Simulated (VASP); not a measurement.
# SiC (Moissanite 3C) (F-43m) in VASP: notebook, part 3 of 8

VASP 6.6.1.

### 23 Equation of state, r2SCAN, 10.04 Å³/atom

INCAR

```
PREC = Accurate
ENCUT = 400
EDIFF = 1E-7
ISMEAR = 0
SIGMA = 0.05
LREAL = F
LASPH = T
NELM = 100
ALGO = Normal
ISIF = 2
LWAVE = F
LCHARG = F
METAGGA = R2SCAN
LMIXTAU = T
ADDGRID = F
```

KPOINTS

```
Automatic mesh
0
Gamma
  4 4 4
```

POSCAR

```
SiC
1.0
    0.0000000000      2.1569883941      2.1569883941
    2.1569883941      0.0000000000      2.1569883941
    2.1569883941      2.1569883941      0.0000000000
Si C
1 1
Direct
    0.0000000000      0.0000000000      0.0000000000
    0.7500000000      0.7500000000      0.7500000000
```

The run is started by

```sh
$ cat potpaw_PBE.64/Si/POTCAR potpaw_PBE.64/C/POTCAR > POTCAR
$ mpirun -np 1 vasp_std > vasp.out
```

Wall time 6.6 s (1 thread of Intel Xeon 6975P-C (Granite Rapids), shared host); peak memory 0.12 GiB.

The run converged, but some of its settings lie outside the range that counts as converged, so its numbers aren't taken as properties of the crystal.

What came out:

```
Free energy            : -19.2009 eV
Band gap on the k mesh : 1.66 eV, indirect (least direct gap 5.07 eV)
```

Caveat: the k mesh is coarse (spacing up to 0.63 Å⁻¹), so the values aren't converged; the cutoff is under 1.25 times the usual one of these potentials, so pressure, stress and relaxed cells hold a basis-set (Pulay) error; the PAW data sets were made with another functional, which shifts forces and pressure a little.

### 24 Equation of state, r2SCAN, 10.66 Å³/atom

INCAR is that of step 23.

KPOINTS is that of step 23.

POSCAR

```
SiC
1.0
    0.0000000000      2.2005756606      2.2005756606
    2.2005756606      0.0000000000      2.2005756606
    2.2005756606      2.2005756606      0.0000000000
Si C
1 1
Direct
    0.0000000000      0.0000000000      0.0000000000
    0.7500000000      0.7500000000      0.7500000000
```

Potentials or basis: VASP PAW PBE potentials, release 64 (Si, C).

The run is started by

```sh
$ cat potpaw_PBE.64/Si/POTCAR potpaw_PBE.64/C/POTCAR > POTCAR
$ mpirun -np 1 vasp_std > vasp.out
```

Wall time 6.4 s (1 thread of Intel Xeon 6975P-C (Granite Rapids), shared host); peak memory 0.12 GiB.

These settings aren't checked as converged: the numbers below hold their error.

What came out:

```
Free energy            : -19.2024 eV
Band gap on the k mesh : 1.70 eV, indirect (least direct gap 4.99 eV)
```

Caveat: the k mesh is coarse (spacing up to 0.62 Å⁻¹), so the values aren't converged; the cutoff is under 1.25 times the usual one of these potentials, so pressure, stress and relaxed cells hold a basis-set (Pulay) error; the PAW data sets were made with another functional, which shifts forces and pressure a little.

### 25 Equation of state, r2SCAN, 10.04 Å³/atom

Changes to INCAR since step 24:

```diff
@@ -1,3 +1,3 @@
 PREC = Accurate
-ENCUT = 400
+ENCUT = 460
 EDIFF = 1E-7
```

KPOINTS is that of step 24.

POSCAR

```
SiC
1.0
    0.0000000000      2.1569883941      2.1569883941
    2.1569883941      0.0000000000      2.1569883941
    2.1569883941      2.1569883941      0.0000000000
Si C
1 1
Direct
    0.0000000000      0.0000000000      0.0000000000
    0.7500000000      0.7500000000      0.7500000000
```

The run is started by

```sh
$ cat potpaw_PBE.64/Si/POTCAR potpaw_PBE.64/C/POTCAR > POTCAR
$ mpirun -np 1 vasp_std > vasp.out
```

It took 7.2 s on 1 thread of Intel Xeon 6975P-C (Granite Rapids), shared host; peak memory 0.13 GiB.

These settings aren't checked as converged: the numbers below hold their error.

What came out:

```yaml
Free_energy: -19.1953 eV
Pressure: 7.2 GPa
Band_gap_on_the_k_mesh: 1.66 eV, indirect (least direct gap 5.07 eV)
```

Caveat: the k mesh is coarse (spacing up to 0.63 Å⁻¹), so the values aren't converged; the cutoff is under 1.25 times the usual one of these potentials, so pressure, stress and relaxed cells hold a basis-set (Pulay) error; the PAW data sets were made with another functional, which shifts forces and pressure a little.

### 26 Equation of state, r2SCAN, 10.66 Å³/atom

INCAR is that of step 25.

KPOINTS is that of step 25.

POSCAR

```
SiC
1.0
    0.0000000000      2.2005756606      2.2005756606
    2.2005756606      0.0000000000      2.2005756606
    2.2005756606      2.2005756606      0.0000000000
Si C
1 1
Direct
    0.0000000000      0.0000000000      0.0000000000
    0.7500000000      0.7500000000      0.7500000000
```

The run is started by

```sh
$ cat potpaw_PBE.64/Si/POTCAR potpaw_PBE.64/C/POTCAR > POTCAR
$ mpirun -np 1 vasp_std > vasp.out
```

It took 7.1 s on 1 thread of Intel Xeon 6975P-C (Granite Rapids), shared host; peak memory 0.13 GiB.

These settings aren't checked as converged: the numbers below hold their error.

Results:

| Quantity | Value |
| --- | --- |
| Free energy | -19.1961 eV |
| Pressure | -6.5 GPa |
| Band gap on the k mesh | 1.70 eV, indirect (least direct gap 4.99 eV) |

Caveat: the k mesh is coarse (spacing up to 0.62 Å⁻¹), so the values aren't converged; the cutoff is under 1.25 times the usual one of these potentials, so pressure, stress and relaxed cells hold a basis-set (Pulay) error; the PAW data sets were made with another functional, which shifts forces and pressure a little.

### 27 Equation of state, r2SCAN, 10.04 Å³/atom

Changes to INCAR since step 26:

```diff
@@ -1,3 +1,3 @@
 PREC = Accurate
-ENCUT = 460
+ENCUT = 220
 EDIFF = 1E-7
```

KPOINTS

```
Automatic mesh
0
Gamma
  6 6 6
```

POSCAR

```
SiC
1.0
    0.0000000000      2.1569883941      2.1569883941
    2.1569883941      0.0000000000      2.1569883941
    2.1569883941      2.1569883941      0.0000000000
Si C
1 1
Direct
    0.0000000000      0.0000000000      0.0000000000
    0.7500000000      0.7500000000      0.7500000000
```

Potentials or basis: VASP PAW PBE potentials, release 64 (Si, C).

The run is started by

```sh
$ cat potpaw_PBE.64/Si/POTCAR potpaw_PBE.64/C/POTCAR > POTCAR
$ mpirun -np 1 vasp_std > vasp.out
```

Run time: 4.8 s. Hardware: 1 thread of Intel Xeon 6975P-C (Granite Rapids), shared host; peak memory 0.11 GiB.

The run converged, but a check on its numbers failed (symmetry, net force, bounds or a known fault of this set-up), so they aren't taken as properties of the crystal.

Caveat: the k mesh is coarse (spacing up to 0.42 Å⁻¹), so the values aren't converged; the cutoff lies under the usual one of these potentials, so the numbers hold a large basis-set error; the PAW data sets were made with another functional, which shifts forces and pressure a little.

### 28 Equation of state, r2SCAN, 10.66 Å³/atom

INCAR is that of step 27.

KPOINTS is that of step 27.

POSCAR

```
SiC
1.0
    0.0000000000      2.2005756606      2.2005756606
    2.2005756606      0.0000000000      2.2005756606
    2.2005756606      2.2005756606      0.0000000000
Si C
1 1
Direct
    0.0000000000      0.0000000000      0.0000000000
    0.7500000000      0.7500000000      0.7500000000
```

The run is started by

```sh
$ cat potpaw_PBE.64/Si/POTCAR potpaw_PBE.64/C/POTCAR > POTCAR
$ mpirun -np 1 vasp_std > vasp.out
```

Wall time 5.6 s (1 thread of Intel Xeon 6975P-C (Granite Rapids), shared host); peak memory 0.1 GiB.

The run converged, but a check on its numbers failed (symmetry, net force, bounds or a known fault of this set-up), so they aren't taken as properties of the crystal.

Caveat: the cutoff lies under the usual one of these potentials, so the numbers hold a large basis-set error; the PAW data sets were made with another functional, which shifts forces and pressure a little.

### 29 Equation of state, r2SCAN, 10.04 Å³/atom

Changes to INCAR since step 28:

```diff
@@ -1,3 +1,3 @@
 PREC = Accurate
-ENCUT = 220
+ENCUT = 520
 EDIFF = 1E-7
```

KPOINTS

```
Automatic mesh
0
Gamma
  4 4 4
```

POSCAR

```
SiC
1.0
    0.0000000000      2.1569883941      2.1569883941
    2.1569883941      0.0000000000      2.1569883941
    2.1569883941      2.1569883941      0.0000000000
Si C
1 1
Direct
    0.0000000000      0.0000000000      0.0000000000
    0.7500000000      0.7500000000      0.7500000000
```

The run is started by

```sh
$ cat potpaw_PBE.64/Si/POTCAR potpaw_PBE.64/C/POTCAR > POTCAR
$ mpirun -np 1 vasp_std > vasp.out
```

Wall time 7 s (1 thread of Intel Xeon 6975P-C (Granite Rapids), shared host); peak memory 0.13 GiB.

The run converged, but some of its settings lie outside the range that counts as converged, so its numbers aren't taken as properties of the crystal.

What came out:

```yaml
Free_energy: -19.1929 eV
Pressure: 7.2 GPa
Band_gap_on_the_k_mesh: 1.66 eV, indirect (least direct gap 5.07 eV)
```

Caveat: the k mesh is coarse (spacing up to 0.63 Å⁻¹), so the values aren't converged; the PAW data sets were made with another functional, which shifts forces and pressure a little.

### 30 Equation of state, r2SCAN, 10.66 Å³/atom

INCAR is that of step 29.

KPOINTS is that of step 29.

POSCAR

```
SiC
1.0
    0.0000000000      2.2005756606      2.2005756606
    2.2005756606      0.0000000000      2.2005756606
    2.2005756606      2.2005756606      0.0000000000
Si C
1 1
Direct
    0.0000000000      0.0000000000      0.0000000000
    0.7500000000      0.7500000000      0.7500000000
```

Potentials or basis: VASP PAW PBE potentials, release 64 (Si, C).

The run is started by

```sh
$ cat potpaw_PBE.64/Si/POTCAR potpaw_PBE.64/C/POTCAR > POTCAR
$ mpirun -np 1 vasp_std > vasp.out
```

Run time: 7 s. Hardware: 1 thread of Intel Xeon 6975P-C (Granite Rapids), shared host; peak memory 0.13 GiB.

These settings aren't checked as converged: the numbers below hold their error.

Results:

```
Free energy            : -19.1937 eV
Pressure               : -6.5 GPa
Band gap on the k mesh : 1.70 eV, indirect (least direct gap 4.99 eV)
```

Caveat: the k mesh is coarse (spacing up to 0.62 Å⁻¹), so the values aren't converged; the PAW data sets were made with another functional, which shifts forces and pressure a little.

### 31 Equation of state, r2SCAN, 10.04 Å³/atom

Changes to INCAR since step 30:

```diff
@@ -1,3 +1,3 @@
 PREC = Accurate
-ENCUT = 520
+ENCUT = 340
 EDIFF = 1E-7
```

KPOINTS

```
Automatic mesh
0
Gamma
  5 5 5
```

POSCAR

```
SiC
1.0
    0.0000000000      2.1569883941      2.1569883941
    2.1569883941      0.0000000000      2.1569883941
    2.1569883941      2.1569883941      0.0000000000
Si C
1 1
Direct
    0.0000000000      0.0000000000      0.0000000000
    0.7500000000      0.7500000000      0.7500000000
```

The run is started by

```sh
$ cat potpaw_PBE.64/Si/POTCAR potpaw_PBE.64/C/POTCAR > POTCAR
$ mpirun -np 1 vasp_std > vasp.out
```

Wall time 6.4 s (1 thread of Intel Xeon 6975P-C (Granite Rapids), shared host); peak memory 0.11 GiB.

The run converged, but a check on its numbers failed (symmetry, net force, bounds or a known fault of this set-up), so they aren't taken as properties of the crystal.

Caveat: the k mesh is coarse (spacing up to 0.50 Å⁻¹), so the values aren't converged; the cutoff lies under the usual one of these potentials, so the numbers hold a large basis-set error; the PAW data sets were made with another functional, which shifts forces and pressure a little; an odd mesh through Γ misses points on the zone boundary, where band edges often lie.

### 32 Equation of state, r2SCAN, 10.66 Å³/atom

INCAR is that of step 31.

KPOINTS is that of step 31.

POSCAR

```
SiC
1.0
    0.0000000000      2.2005756606      2.2005756606
    2.2005756606      0.0000000000      2.2005756606
    2.2005756606      2.2005756606      0.0000000000
Si C
1 1
Direct
    0.0000000000      0.0000000000      0.0000000000
    0.7500000000      0.7500000000      0.7500000000
```

The run is started by

```sh
$ cat potpaw_PBE.64/Si/POTCAR potpaw_PBE.64/C/POTCAR > POTCAR
$ mpirun -np 1 vasp_std > vasp.out
```

Wall time 7.4 s (1 thread of Intel Xeon 6975P-C (Granite Rapids), shared host); peak memory 0.11 GiB.

The run converged, but a check on its numbers failed (symmetry, net force, bounds or a known fault of this set-up), so they aren't taken as properties of the crystal.

Caveat: the k mesh is coarse (spacing up to 0.49 Å⁻¹), so the values aren't converged; the cutoff lies under the usual one of these potentials, so the numbers hold a large basis-set error; the PAW data sets were made with another functional, which shifts forces and pressure a little; an odd mesh through Γ misses points on the zone boundary, where band edges often lie.

### 33 Equation of state, r2SCAN, 10.04 Å³/atom

Changes to INCAR since step 32:

```diff
@@ -1,3 +1,3 @@
 PREC = Accurate
-ENCUT = 340
+ENCUT = 400
 EDIFF = 1E-7
```

KPOINTS is that of step 32.

POSCAR

```
SiC
1.0
    0.0000000000      2.1569883941      2.1569883941
    2.1569883941      0.0000000000      2.1569883941
    2.1569883941      2.1569883941      0.0000000000
Si C
1 1
Direct
    0.0000000000      0.0000000000      0.0000000000
    0.7500000000      0.7500000000      0.7500000000
```

Potentials or basis: VASP PAW PBE potentials, release 64 (Si, C).

The run is started by

```sh
$ cat potpaw_PBE.64/Si/POTCAR potpaw_PBE.64/C/POTCAR > POTCAR
$ mpirun -np 1 vasp_std > vasp.out
```

It took 7.5 s on 1 thread of Intel Xeon 6975P-C (Granite Rapids), shared host; peak memory 0.12 GiB.

These settings aren't checked as converged: the numbers below hold their error.

What came out:

```
Free energy            : -19.2900 eV
Band gap on the k mesh : 2.20 eV, indirect (least direct gap 5.37 eV)
```

Caveat: the k mesh is coarse (spacing up to 0.50 Å⁻¹), so the values aren't converged; the cutoff is under 1.25 times the usual one of these potentials, so pressure, stress and relaxed cells hold a basis-set (Pulay) error; the PAW data sets were made with another functional, which shifts forces and pressure a little; an odd mesh through Γ misses points on the zone boundary, where band edges often lie.

### 34 Equation of state, r2SCAN, 10.66 Å³/atom

INCAR is that of step 33.

KPOINTS is that of step 33.

POSCAR

```
SiC
1.0
    0.0000000000      2.2005756606      2.2005756606
    2.2005756606      0.0000000000      2.2005756606
    2.2005756606      2.2005756606      0.0000000000
Si C
1 1
Direct
    0.0000000000      0.0000000000      0.0000000000
    0.7500000000      0.7500000000      0.7500000000
```

The run is started by

```sh
$ cat potpaw_PBE.64/Si/POTCAR potpaw_PBE.64/C/POTCAR > POTCAR
$ mpirun -np 1 vasp_std > vasp.out
```

Run time: 7 s. Hardware: 1 thread of Intel Xeon 6975P-C (Granite Rapids), shared host; peak memory 0.12 GiB.

The run converged, but some of its settings lie outside the range that counts as converged, so its numbers aren't taken as properties of the crystal.

Results:

- Free energy: -19.2889 eV
- Band gap on the k mesh: 2.20 eV, indirect (least direct gap 5.27 eV)

Caveat: the k mesh is coarse (spacing up to 0.49 Å⁻¹), so the values aren't converged; the cutoff is under 1.25 times the usual one of these potentials, so pressure, stress and relaxed cells hold a basis-set (Pulay) error; the PAW data sets were made with another functional, which shifts forces and pressure a little; an odd mesh through Γ misses points on the zone boundary, where band edges often lie.

### 35 Equation of state, r2SCAN, 10.04 Å³/atom

Changes to INCAR since step 34:

```diff
@@ -1,3 +1,3 @@
 PREC = Accurate
-ENCUT = 400
+ENCUT = 650
 EDIFF = 1E-7
```

KPOINTS

```
Automatic mesh
0
Gamma
  4 4 4
```

POSCAR

```
SiC
1.0
    0.0000000000      2.1569883941      2.1569883941
    2.1569883941      0.0000000000      2.1569883941
    2.1569883941      2.1569883941      0.0000000000
Si C
1 1
Direct
    0.0000000000      0.0000000000      0.0000000000
    0.7500000000      0.7500000000      0.7500000000
```

The run is started by

```sh
$ cat potpaw_PBE.64/Si/POTCAR potpaw_PBE.64/C/POTCAR > POTCAR
$ mpirun -np 1 vasp_std > vasp.out
```

Wall time 10 s (1 thread of Intel Xeon 6975P-C (Granite Rapids), shared host); peak memory 0.15 GiB.

These settings aren't checked as converged: the numbers below hold their error.

Results:

| Item | Value |
| --- | --- |
| Free energy | -19.1973 eV |
| Pressure | 7.0 GPa |
| Band gap on the k mesh | 1.67 eV, indirect (least direct gap 5.07 eV) |

Caveat: the k mesh is coarse (spacing up to 0.63 Å⁻¹), so the values aren't converged; the PAW data sets were made with another functional, which shifts forces and pressure a little.

### 36 Equation of state, r2SCAN, 10.66 Å³/atom

INCAR is that of step 35.

KPOINTS is that of step 35.

POSCAR

```
SiC
1.0
    0.0000000000      2.2005756606      2.2005756606
    2.2005756606      0.0000000000      2.2005756606
    2.2005756606      2.2005756606      0.0000000000
Si C
1 1
Direct
    0.0000000000      0.0000000000      0.0000000000
    0.7500000000      0.7500000000      0.7500000000
```

Potentials or basis: VASP PAW PBE potentials, release 64 (Si, C).

The run is started by

```sh
$ cat potpaw_PBE.64/Si/POTCAR potpaw_PBE.64/C/POTCAR > POTCAR
$ mpirun -np 1 vasp_std > vasp.out
```

Wall time 10 s (1 thread of Intel Xeon 6975P-C (Granite Rapids), shared host); peak memory 0.15 GiB.

The run converged, but some of its settings lie outside the range that counts as converged, so its numbers aren't taken as properties of the crystal.

What came out:

```
Free energy            : -19.1978 eV
Pressure               : -6.7 GPa
Band gap on the k mesh : 1.71 eV, indirect (least direct gap 4.99 eV)
```

Caveat: the k mesh is coarse (spacing up to 0.62 Å⁻¹), so the values aren't converged; the PAW data sets were made with another functional, which shifts forces and pressure a little.

### 37 Equation of state, r2SCAN, 10.04 Å³/atom

Changes to INCAR since step 36:

```diff
@@ -1,3 +1,3 @@
 PREC = Accurate
-ENCUT = 650
+ENCUT = 460
 EDIFF = 1E-7
```

KPOINTS

```
Automatic mesh
0
Gamma
  5 5 5
```

POSCAR

```
SiC
1.0
    0.0000000000      2.1569883941      2.1569883941
    2.1569883941      0.0000000000      2.1569883941
    2.1569883941      2.1569883941      0.0000000000
Si C
1 1
Direct
    0.0000000000      0.0000000000      0.0000000000
    0.7500000000      0.7500000000      0.7500000000
```

The run is started by

```sh
$ cat potpaw_PBE.64/Si/POTCAR potpaw_PBE.64/C/POTCAR > POTCAR
$ mpirun -np 1 vasp_std > vasp.out
```

It took 7.6 s on 1 thread of Intel Xeon 6975P-C (Granite Rapids), shared host; peak memory 0.13 GiB.

The run converged, but some of its settings lie outside the range that counts as converged, so its numbers aren't taken as properties of the crystal.

Results:

| Property | Result |
| --- | --- |
| Free energy | -19.2839 eV |
| Pressure | 6.9 GPa |
| Band gap on the k mesh | 2.20 eV, indirect (least direct gap 5.37 eV) |

Caveat: the k mesh is coarse (spacing up to 0.50 Å⁻¹), so the values aren't converged; the cutoff is under 1.25 times the usual one of these potentials, so pressure, stress and relaxed cells hold a basis-set (Pulay) error; the PAW data sets were made with another functional, which shifts forces and pressure a little; an odd mesh through Γ misses points on the zone boundary, where band edges often lie.

### 38 Equation of state, r2SCAN, 10.66 Å³/atom

INCAR is that of step 37.

KPOINTS is that of step 37.

POSCAR

```
SiC
1.0
    0.0000000000      2.2005756606      2.2005756606
    2.2005756606      0.0000000000      2.2005756606
    2.2005756606      2.2005756606      0.0000000000
Si C
1 1
Direct
    0.0000000000      0.0000000000      0.0000000000
    0.7500000000      0.7500000000      0.7500000000
```

The run is started by

```sh
$ cat potpaw_PBE.64/Si/POTCAR potpaw_PBE.64/C/POTCAR > POTCAR
$ mpirun -np 1 vasp_std > vasp.out
```

It took 7.6 s on 1 thread of Intel Xeon 6975P-C (Granite Rapids), shared host; peak memory 0.13 GiB.

The run converged, but some of its settings lie outside the range that counts as converged, so its numbers aren't taken as properties of the crystal.

What came out:

```yaml
Free_energy: -19.2829 eV
Pressure: -6.7 GPa
Band_gap_on_the_k_mesh: 2.20 eV, indirect (least direct gap 5.27 eV)
```

Caveat: the k mesh is coarse (spacing up to 0.49 Å⁻¹), so the values aren't converged; the cutoff is under 1.25 times the usual one of these potentials, so pressure, stress and relaxed cells hold a basis-set (Pulay) error; the PAW data sets were made with another functional, which shifts forces and pressure a little; an odd mesh through Γ misses points on the zone boundary, where band edges often lie.

### 39 Equation of state, r2SCAN, 10.04 Å³/atom

Changes to INCAR since step 38:

```diff
@@ -1,3 +1,3 @@
 PREC = Accurate
-ENCUT = 460
+ENCUT = 340
 EDIFF = 1E-7
```

KPOINTS

```
Automatic mesh
0
Gamma
  6 6 6
```

POSCAR

```
SiC
1.0
    0.0000000000      2.1569883941      2.1569883941
    2.1569883941      0.0000000000      2.1569883941
    2.1569883941      2.1569883941      0.0000000000
Si C
1 1
Direct
    0.0000000000      0.0000000000      0.0000000000
    0.7500000000      0.7500000000      0.7500000000
```

Potentials or basis: VASP PAW PBE potentials, release 64 (Si, C).

The run is started by

```sh
$ cat potpaw_PBE.64/Si/POTCAR potpaw_PBE.64/C/POTCAR > POTCAR
$ mpirun -np 1 vasp_std > vasp.out
```

Wall time 7.5 s (1 thread of Intel Xeon 6975P-C (Granite Rapids), shared host); peak memory 0.11 GiB.

The run converged, but a check on its numbers failed (symmetry, net force, bounds or a known fault of this set-up), so they aren't taken as properties of the crystal.

Caveat: the k mesh is coarse (spacing up to 0.42 Å⁻¹), so the values aren't converged; the cutoff lies under the usual one of these potentials, so the numbers hold a large basis-set error; the PAW data sets were made with another functional, which shifts forces and pressure a little.

(Part 3 of 8 ends here.)
